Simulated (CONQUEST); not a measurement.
PIr2 in CONQUEST: convergence with k mesh

Input of the first run (k mesh 1 × 1 × 1); the others differ in this setting and in those tied to it:

Contents of Conquest_input:

```
IO.Title PIr2
IO.Coordinates coords.dat
IO.FractionalAtomicCoords T
IO.Iprint 2
IO.Iprint_init 1
General.NumberOfSpecies 2
General.PseudopotentialType hamann
AtomMove.TypeOfRun static
AtomMove.FullStress T
Grid.GridCutoff 120
DM.SolutionMethod diagon
Diag.MPMesh T
Diag.GammaCentred T
Diag.MPMeshX 1
Diag.MPMeshY 1
Diag.MPMeshZ 1
Diag.kT 0.00183747
minE.SCTolerance 1e-6
SC.MaxIters 100
IO.AtomChargeOutput T
%block ChemicalSpeciesLabel
1 192.220 Ir
2 30.970 P
%endblock
```

File coords.dat:

```
    7.3960782010     0.0000000000     0.0000000000
    0.0000000000     7.3960782010     0.0000000000
    0.0000000000     0.0000000000    10.4596340998
6
  0.0084480000   0.5005630000   0.2487390000 1 T T T
  0.5084480000   0.0005630000   0.7487390000 1 T T T
  0.0040650000   0.4928030000   0.7448660000 1 T T T
  0.5040650000   0.9928030000   0.2448660000 1 T T T
  0.0117290000   0.0081490000   0.9990490000 2 T T T
  0.5117290000   0.5081490000   0.4990490000 2 T T T
```

Potentials or basis: PseudoDojo NC PBE, DZP, grid cutoff 120 Ha.

The run is started by

```bash
$ OMP_NUM_THREADS=1 Conquest
```

The cell isn't the ideal one: atoms moved at random.

Hardware: 1 thread of Intel(R) Xeon(R) CPU @ 2.80GHz (Skylake/Cascade Lake), with other jobs on the host.

Question: The values tried are 1 × 1 × 1, 2 × 2 × 1, 3 × 3 × 2, 4 × 4 × 3, 5 × 5 × 4, 6 × 6 × 4, 7 × 7 × 5, 9 × 9 × 6, 10 × 10 × 7, loosest first. From which on does the pressure stay within 0.1 GPa of the tightest run that finished?

Answer: From 7 × 7 × 5 on.

```csv
k mesh,"energy less the tightest run, at zero smearing (meV/atom)",pressure (GPa),largest force (eV/Å),gap on the mesh (eV),SCF cycles,CPU time (s),peak memory (GiB)
1 × 1 × 1,2231.61,55.28,0.539,0.063,10,58,1.1
2 × 2 × 1,484.88,23.29,0.726,0.000,7,52,1.1
3 × 3 × 2,-53.70,15.91,1.016,0.000,7,57,1.1
4 × 4 × 3,-9.90,16.18,0.913,0.000,7,67,1.1
5 × 5 × 4,12.08,16.46,0.884,0.000,7,79,1.1
6 × 6 × 4,3.34,16.43,0.923,0.000,7,99,1.1
7 × 7 × 5,-0.11,16.27,0.922,0.000,7,110,1.1
9 × 9 × 6,0.65,16.32,0.925,0.000,7,180,1.1
10 × 10 × 7,0.00,16.31,0.924,0.000,7,240,1.1
```

Against the tightest run, the energy stays within 1 meV/atom from 7 × 7 × 5 on; the largest force stays within 0.005 eV/Å from 6 × 6 × 4 on; the gap on the mesh stays within 0.01 eV from 2 × 2 × 1 on. Meshes of other sizes hit other points, so gaps and Fermi surfaces needn't settle smoothly. The tightest run that finished is the yardstick and may itself not be fully converged.

Caveat, for the tightest run too: the basis of atomic orbitals isn't converged, which shifts pressures, moduli and gaps. Spin-orbit coupling is left out, which matters for the levels of Ir.
